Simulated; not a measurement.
Density of states of BaVO$_{3}$ (Pm-3m, a = 3.936 Å, b = 3.936 Å, c = 3.936 Å, α = 90.00°, β = 90.00°, γ = 90.00°), in states per eV and primitive cell, averaged over bins of 0.3 eV. Method: DFT r2SCAN, scalar-relativistic, plane waves, PAW.

Cutoff 500 eV; k points 10×10×10 on the computed 5-atom cell (Γ-centred); Gaussian smearing, width 0.10 eV; collinear spin from starting moments 0 0.96 0 0 0 μB.

The cell is relaxed at this level. The states (both spins) are summed by tetrahedra on a 15×15×15 mesh at the self-consistent density. Energies are bin centres; the table starts no lower than −8 eV and ends at 6 eV, or lower where the solved bands end.

It is a metal at this level.

```csv
E − E_F (eV),total,V 3d up,O 2p up,O 2p down,V 3d down,Ba 5p up,Ba 5p down
-6.80,0.34,0.02,0.21,0.07,0.00,0.00,0.00
-6.50,2.26,0.21,0.97,0.74,0.11,0.00,0.00
-6.20,2.52,0.31,0.89,0.94,0.21,0.00,0.00
-5.90,3.04,0.44,1.03,1.03,0.40,0.01,0.01
-5.60,3.45,0.48,1.31,1.11,0.35,0.03,0.01
-5.30,3.63,0.34,1.22,1.47,0.35,0.03,0.03
-5.00,5.69,0.43,2.40,2.17,0.29,0.07,0.05
-4.70,4.83,0.42,1.80,2.01,0.21,0.11,0.08
-4.40,4.92,0.75,1.82,1.54,0.35,0.22,0.14
-4.10,3.81,0.28,0.93,1.91,0.38,0.04,0.16
-3.80,2.29,0.15,0.77,1.11,0.13,0.01,0.03
-3.50,2.65,0.10,1.01,1.30,0.08,0.01,0.02
-3.20,2.85,0.09,1.17,1.38,0.05,0.02,0.02
-2.90,6.44,0.14,2.78,3.09,0.09,0.06,0.07
-2.60,5.56,0.12,2.55,2.53,0.07,0.07,0.07
-2.30,4.06,0.06,1.88,1.92,0.03,0.04,0.04
-2.00,1.66,0.01,0.99,0.64,0.00,0.01,0.00
-1.70,0.00,0.00,0.00,0.00,0.00,0.00,0.00
-1.40,0.07,0.07,0.00,0.00,0.00,0.00,0.00
-1.10,0.43,0.37,0.05,0.00,0.00,0.00,0.00
-0.80,0.60,0.48,0.12,0.00,0.00,0.00,0.00
-0.50,0.82,0.62,0.19,0.00,0.00,0.00,0.00
-0.20,1.15,0.83,0.28,0.00,0.00,0.00,0.00
0.10,1.76,1.24,0.47,0.00,0.00,0.00,0.00
0.40,3.66,2.30,0.93,0.01,0.31,0.00,0.00
0.70,2.21,1.04,0.42,0.04,0.61,0.00,0.00
1.00,1.16,0.19,0.09,0.09,0.76,0.00,0.00
1.30,1.46,0.25,0.01,0.16,0.98,0.00,0.00
1.60,2.16,0.36,0.04,0.27,1.39,0.00,0.00
1.90,4.01,0.46,0.07,0.56,2.72,0.00,0.00
2.20,2.91,0.50,0.10,0.35,1.75,0.00,0.00
2.50,1.54,0.33,0.09,0.15,0.83,0.00,0.00
2.80,1.11,0.29,0.09,0.09,0.52,0.00,0.00
3.10,0.92,0.28,0.11,0.08,0.35,0.00,0.00
3.40,0.96,0.34,0.14,0.09,0.31,0.00,0.00
3.70,0.99,0.33,0.16,0.10,0.31,0.00,0.00
4.00,1.10,0.31,0.16,0.14,0.38,0.00,0.00
4.30,1.21,0.30,0.17,0.15,0.36,0.00,0.00
4.60,1.25,0.28,0.18,0.16,0.33,0.00,0.00
4.90,1.34,0.27,0.18,0.17,0.32,0.00,0.00
5.20,1.27,0.17,0.13,0.18,0.30,0.00,0.00
5.50,1.09,0.00,0.01,0.18,0.28,0.00,0.00
5.80,0.89,0.00,0.01,0.04,0.05,0.00,0.00
```

The columns after the total are the main Löwdin projections on the occupied valence shells of the potentials; 8 others are left out. The rest of the total lies in those, in shells that are empty in the free atom, which aren't projected, and between the atoms.

The state reached may not be the lowest one. Spin-orbit coupling is left out, which matters for the bands of heavy elements. The cell holds one magnetic atom, so it can only be ferromagnetic; an antiferromagnetic order may lie lower.

Only this magnetic start was tried.

Whether BaVO3 exists in this form wasn't checked. Symmetry holds off the tilts and polar distortions that many cubic perovskites undergo.

Cost: 1 run of about 1.5 core-minutes, on Arm Neoverse V2 (shared hosts).